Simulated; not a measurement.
## NbAs2: how the energy converges with the cutoff

NbAs2, P1, a = 4.986 Å, b = 4.995 Å, c = 7.797 Å, α, β, γ = 119.1°, 117.8°, 39.8°. The program: r2SCAN, PAW, cutoff varied, Γ-centred 10×10×4 mesh on 6 atoms, Gaussian smearing 0.10 eV; no spin polarisation. Single points at one geometry with displaced atoms, the cutoff alone changed; ΔE is the energy at zero smearing over the run at 500 eV. The runs up to 350 eV lie under the cutoff recommended for these PAW datasets.

```
cutoff (eV)  ΔE (meV/atom)
        200              ?
        250         637.38
        300          63.76
        350           6.80
```

Problem. Assume ΔE falls exponentially with the cutoff, fit y = ln ΔE against x, the cutoff in eV, to the other rows, and predict the missing value.

Solution. y = 6.457, 4.155, 1.917. Means x = 300.0, y = 4.1763; Σ(Δx)² = 5000, ΣΔxΔy = -227.0; the slope is their ratio. y = 17.80 − 0.04540 x, a factor of ten per 51 eV. At 200 eV this gives ΔE = 6124.18 meV/atom. The run gave 4112.81, a ratio of 1.49. Between neighbouring rows the decay runs from a factor of ten per 50 eV to one per 62 eV, so one exponential is only a rough guide.

Cost: 5 runs of about 19 core-minutes in all, on AMD EPYC (Zen 3) (shared hosts).